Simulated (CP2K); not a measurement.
# WC (Fm-3m) in CP2K: equation of state, part 2 of 2

CP2K 2026.2. The steps go on from the part before.

## 7. Single point, PBE, 9.91 Å³/atom (volume scaled by 0.94)

wc_eos.inp reads:

```
&GLOBAL
  PROJECT wc_eos
  RUN_TYPE ENERGY_FORCE
  PRINT_LEVEL LOW
&END GLOBAL
&FORCE_EVAL
  METHOD QS
  STRESS_TENSOR ANALYTICAL
  &DFT
    BASIS_SET_FILE_NAME BASIS_MOLOPT_UZH
    POTENTIAL_FILE_NAME POTENTIAL_UZH
    WFN_RESTART_FILE_NAME previous-RESTART.kp
    &MGRID
      CUTOFF 450
      REL_CUTOFF 60
      NGRIDS 5
    &END MGRID
    &QS
      METHOD GPW
      EPS_DEFAULT 1.0E-10
    &END QS
    &KPOINTS
      SCHEME MONKHORST-PACK 10 10 10
      GAMMA_CENTERED T
      SYMMETRY T
      SYMMETRY_BACKEND SPGLIB
    &END KPOINTS
    &SCF
      SCF_GUESS RESTART
      EPS_SCF 1.0E-6
      MAX_SCF 100
      ADDED_MOS 13
      CHOLESKY OFF
      EPS_EIGVAL 1.0E-7
      &DIAGONALIZATION ON
        ALGORITHM STANDARD
      &END DIAGONALIZATION
      &MIXING ON
        METHOD BROYDEN_MIXING
        ALPHA 0.4
        BETA 1.5
        NBUFFER 8
      &END MIXING
      &SMEAR ON
        METHOD FERMI_DIRAC
        ELECTRONIC_TEMPERATURE 580.23
      &END SMEAR
    &END SCF
    &XC
      &XC_FUNCTIONAL
        &GGA_X_PBE
        &END GGA_X_PBE
        &GGA_C_PBE
        &END GGA_C_PBE
      &END XC_FUNCTIONAL
    &END XC
    &PRINT
      &KPOINTS ON
      &END KPOINTS
      &MULLIKEN ON
      &END MULLIKEN
      &MO ON
        ENERGIES T
        OCCUPATION_NUMBERS T
        &EACH
          QS_SCF 0
        &END EACH
        ADD_LAST NUMERIC
      &END MO
    &END PRINT
  &END DFT
  &SUBSYS
    &CELL
      A 3.0376215366 0.0000000000 0.0000000000
      B 1.5188107683 2.6306574178 0.0000000000
      C 1.5188107683 0.8768858059 2.4802075988
      PERIODIC XYZ
    &END CELL
    &COORD
      SCALED
      W   0.0000000000 0.0000000000 0.0000000000
      C   0.5000000000 0.5000000000 0.5000000000
    &END COORD
    &KIND W
      BASIS_SET TZVP-MOLOPT-PBE-GTH-q14
      POTENTIAL GTH-PBE-q14
    &END KIND
    &KIND C
      BASIS_SET TZVP-MOLOPT-PBE-GTH-q4
      POTENTIAL GTH-PBE-q4
    &END KIND
    &PRINT
      &ATOMIC_COORDINATES ON
      &END ATOMIC_COORDINATES
      &CELL ON
      &END CELL
      &SYMMETRY ON
      &END SYMMETRY
    &END PRINT
  &END SUBSYS
  &PRINT
    &FORCES ON
    &END FORCES
    &STRESS_TENSOR ON
    &END STRESS_TENSOR
  &END PRINT
&END FORCE_EVAL
```

Potentials or basis: POTENTIAL_UZH W GTH-PBE-q14, C GTH-PBE-q4; TZVP-MOLOPT-PBE-GTH basis.

On the command line:

```sh
$ OMP_NUM_THREADS=1 cp2k.psmp -i wc_eos.inp -o wc_eos.out
```

wc_eos.out:

```text

 CP2K| version string:                                       CP2K version 2026.2
 CP2K| Input file name                                                wc_eos.inp

 GLOBAL| Force Environment number                                              1
 GLOBAL| Basis set file name                                    BASIS_MOLOPT_UZH
 GLOBAL| Potential file name                                       POTENTIAL_UZH
 GLOBAL| MM Potential file name                                     MM_POTENTIAL
 GLOBAL| Coordinate file name                                      __STD_INPUT__
 GLOBAL| Method name                                                        CP2K
 GLOBAL| Project name                                                     wc_eos
 GLOBAL| Run type                                                   ENERGY_FORCE
 GLOBAL| FFT library                                                       FFTW3
[... 6 lines left out ...]
 GLOBAL| Total number of message passing processes                             1
 GLOBAL| Number of threads for this process                                    1
 GLOBAL| CPU model name                                 Intel(R) Xeon(R) 6975P-C

 CELL| Volume [angstrom^3]:                                            19.819194
 CELL| Vector a [angstrom]:       3.038     0.000     0.000   |a| =     3.037622
 CELL| Vector b [angstrom]:       1.519     2.631     0.000   |b| =     3.037622
 CELL| Vector c [angstrom]:       1.519     0.877     2.480   |c| =     3.037622
 CELL| Angle (b,c), alpha [degree]:                                    60.000000
 CELL| Angle (a,c), beta  [degree]:                                    60.000000
 CELL| Angle (a,b), gamma [degree]:                                    60.000000
 CELL| Numerically orthorhombic:                                              NO
 CELL| Periodicity                                                           XYZ

 CELL_REF| Volume [angstrom^3]:                                        19.819194
 CELL_REF| Vector a [angstrom     3.038     0.000     0.000   |a| =     3.037622
 CELL_REF| Vector b [angstrom     1.519     2.631     0.000   |b| =     3.037622
 CELL_REF| Vector c [angstrom     1.519     0.877     2.480   |c| =     3.037622
 CELL_REF| Angle (b,c), alpha [degree]:                                60.000000
 CELL_REF| Angle (a,c), beta  [degree]:                                60.000000
 CELL_REF| Angle (a,b), gamma [degree]:                                60.000000
 CELL_REF| Numerically orthorhombic:                                          NO
 CELL_REF| Periodicity                                                       XYZ
[... 10 lines left out ...]

  Total number of            - Atomic kinds:                                   2
                             - Atoms:                                          2
                             - Shell sets:                                     2
                             - Shells:                                        18
                             - Primitive Cartesian functions:                 11
                             - Cartesian basis functions:                     59
                             - Spherical basis functions:                     52

  Maximum angular momentum of- Orbital basis functions:                        3
                             - Local part of the GTH pseudopotential:          2
                             - Non-local part of the GTH pseudopotential:      4

 MODULE QUICKSTEP: ATOMIC COORDINATES IN ANGSTROM

   Atom Kind Element         X             Y             Z       Z(eff)     Mass
      1    1 W    74      0.000000      0.000000      0.000000  14.0000 183.8400
      2    2 C     6      3.037622      1.753772      1.240104   4.0000  12.0107

 Crystal Symmetry Information
       International Symbol:                                               Fm-3m
[... 42 lines left out ...]
 BRILLOUIN|     2           0.02400       -0.40000       -0.40000       -0.30000
 BRILLOUIN|     3           0.02400       -0.40000       -0.40000       -0.20000
 BRILLOUIN|     4           0.02400       -0.40000       -0.40000       -0.10000
 BRILLOUIN|     5           0.00600       -0.40000       -0.40000        0.00000
 BRILLOUIN|     6           0.02400       -0.40000       -0.40000        0.10000
[... 32 lines left out ...]
 BRILLOUIN|    39           0.00800       -0.20000       -0.20000       -0.20000
 BRILLOUIN|    40           0.02400       -0.20000       -0.20000       -0.10000
 [... further k-points ...]
 *******************************************************************************

 Extrapolation method: initial_guess

 Number of electrons:                                                         18
 Number of occupied orbitals:                                                  9
 Number of molecular orbitals:                                                22

 Number of orbital functions:                                                 52
 Number of independent orbital functions:                                     52

 SCF WAVEFUNCTION OPTIMIZATION

  Step     Update method      Convergence         Total energy    Change
  ------------------------------------------------------------------------------
     1 NoMix/Diag. 0.40E+00     0.78477000       -74.6319354629 -7.46E+01
     2 Broy./Diag. 0.40E+00     0.41018140       -73.6822786338  9.50E-01
     3 Broy./Diag. 0.40E+00     0.40452986       -74.2542617861 -5.72E-01
     4 Broy./Diag. 0.40E+00     0.07230773       -73.9386102081  3.16E-01
     5 Broy./Diag. 0.40E+00     0.03461319       -73.9638223001 -2.52E-02
     6 Broy./Diag. 0.40E+00     0.01047526       -73.8696688182  9.42E-02
     7 Broy./Diag. 0.40E+00     0.00408605       -73.8175448877  5.21E-02
     8 Broy./Diag. 0.40E+00     0.00246122       -73.8157789162  1.77E-03
     9 Broy./Diag. 0.40E+00     0.00075948       -73.8265313107 -1.08E-02
    10 Broy./Diag. 0.40E+00     0.00027539       -73.8281602465 -1.63E-03
    11 Broy./Diag. 0.40E+00     0.00009979       -73.8274395895  7.21E-04
    12 Broy./Diag. 0.40E+00     0.00001634       -73.8271844472  2.55E-04
    13 Broy./Diag. 0.40E+00     0.00000349       -73.8271824934  1.95E-06
    14 Broy./Diag. 0.40E+00     0.00000580       -73.8271916458 -9.15E-06
    15 Broy./Diag. 0.40E+00     0.00000045       -73.8271929251 -1.28E-06

  *** SCF run converged in    15 steps ***

  Electronic density on regular grids:        -18.0000001704       -0.0000001704
  Core density on regular grids:               17.9999999982       -0.0000000018
  Total charge density on r-space grids:       -0.0000001721
  Total charge density g-space grids:          -0.0000001721

  Overlap energy of the core charge distribution:               0.00000001610157
  Self energy of the core charge distribution:               -115.65954121171283
  Core Hamiltonian energy:                                     26.52862832509746
  Hartree energy:                                              24.85022079296493
  Exchange-correlation energy:                                 -9.54628189558355
  Electronic entropic energy:                                  -0.00021895211976
  Fermi energy:                                                 0.64734836400393

  Total energy:                                               -73.82719292509884
  Total energy (extrapolated to T->0):                        -73.82708344903897

 MO| EIGENVALUES AND OCCUPATION NUMBERS FOR K POINT 1
 MO|
 MO|  Index      Eigenvalue [a.u.]        Eigenvalue [eV]             Occupation
 MO|      1              -2.117465             -57.619146               2.000000
 MO|      2              -0.832993             -22.666891               2.000000
 MO|      3              -0.810873             -22.064964               2.000000
 MO|      4              -0.810873             -22.064963               2.000000
 MO|      5               0.186236               5.067727               2.000000
 MO|      6               0.309760               8.428992               2.000000
[... 384 lines left out ...]
 MO|     21               1.826925              49.713164               0.000000
 MO|     22               1.862592              50.683717               0.000000
 MO| Sum:                                                              18.000000
 MO| E(Fermi):            0.647348 a.u.         17.615245 eV
 MO| Band gap:            0.153692 a.u.          4.182186 eV

 [... the levels of further k-points ...]

 !-----------------------------------------------------------------------------!
                     Mulliken Population Analysis

 #  Atom  Element  Kind  Atomic population                           Net charge
       1     W        1         14.044293                             -0.044293
       2     C        2          3.955707                              0.044293
 # Total charge                             18.000000                 -0.000000

 !-----------------------------------------------------------------------------!

 ENERGY| Total FORCE_EVAL ( QS ) energy [hartree]            -73.827192349267406

 FORCES| Atomic forces [hartree/bohr]
 FORCES|   Atom     x               y               z               |f|
 FORCES|      1 -3.25538662E-10 -5.22649390E-10  9.50226503E-12   6.15814987E-10
 FORCES|      2  3.25773314E-10  5.22798548E-10 -9.46082537E-12   6.16064998E-10
 FORCES| Sum     2.34651950E-13  1.49158191E-13  4.14396625E-14
 FORCES| Total atomic force                                       2.81117323E-13

 STRESS| Analytical stress tensor [bar]
 STRESS|                        x                   y                   z
 STRESS|      x        1.96347955807E+05   2.40691234992E-01   2.86652220233E-03
 STRESS|      y        2.40691234992E-01   1.96347322361E+05  -2.21145753562E-01
 STRESS|      z        2.86652220233E-03  -2.21145753562E-01   1.96346035126E+05
 STRESS| 1/3 Trace                                             1.96347104431E+05
 STRESS| Determinant                                           7.56960997625E+15

 STRESS| Eigenvectors and eigenvalues of the analytical stress tensor [bar]
 STRESS|                        1                   2                   3
 STRESS| Eigenvalues   1.96345997252E+05   1.96347276792E+05   1.96348039250E+05
 STRESS|      x          -0.022147717105     -0.328824319043      0.944131371067
 STRESS|      y           0.168484303214      0.929628421336      0.327725552582
 STRESS|      z           0.985455487679     -0.166329689023     -0.034812588985
```

What came out:

| Property | Result |
| --- | --- |
| Free energy | -2008.9401 eV |
| Pressure | 19.6 GPa |
| Band gap on the k mesh | none (metal or under the smearing width) |
| Mulliken charges | W -0.04; C +0.04 e |

Caveat: Mulliken charges move with the basis; the basis of atomic orbitals isn't converged, which shifts pressures, moduli and gaps.

## 8. Single point, PBE, 11.17 Å³/atom (volume scaled by 1.06)

wc_eos.inp, as its differences from that of step 7:

```diff
@@ -73,5 +73,5 @@
     &CELL
-      A 3.0376215366 0.0000000000 0.0000000000
-      B 1.5188107683 2.6306574178 0.0000000000
-      C 1.5188107683 0.8768858059 2.4802075988
+      A 3.1617413118 0.0000000000 0.0000000000
+      B 1.5808706559 2.7381482962 0.0000000000
+      C 1.5808706559 0.9127160987 2.5815509709
       PERIODIC XYZ
```

On the command line:

```sh
$ OMP_NUM_THREADS=1 cp2k.psmp -i wc_eos.inp -o wc_eos.out
```

The run converged. Its results:

```
Free energy            : -2008.8806 eV
Pressure               : -22.6 GPa
Band gap on the k mesh : none (metal or under the smearing width)
Mulliken charges       : W +0.06; C -0.06 e
```

Caveat: Mulliken charges move with the basis; the basis of atomic orbitals isn't converged, which shifts pressures, moduli and gaps.

## 9. Equation of state, PBE

Potentials or basis: POTENTIAL_UZH W GTH-PBE-q14, C GTH-PBE-q4; TZVP-MOLOPT-PBE-GTH basis.

No new run: the results of the series are fitted here.

Results:

```
Equilibrium volume                      : 10.40 Å³/atom
Bulk modulus                            : 367 GPa
Pressure derivative of the bulk modulus : 4.3
```

Energy against volume, from the lowest point:
| volume (Å³/atom) | energy (meV/atom) |
| --- | --- |
| 9.910 | 28.19 |
| 10.120 | 8.44 |
| 10.331 | 0.00 |
| 10.542 | 1.71 |
| 10.753 | 12.54 |
| 10.964 | 31.58 |
| 11.175 | 57.91 |

Caveat: the basis of atomic orbitals isn't converged, which shifts pressures, moduli and gaps. The run has no spin-orbit coupling, so splittings on W are missing.
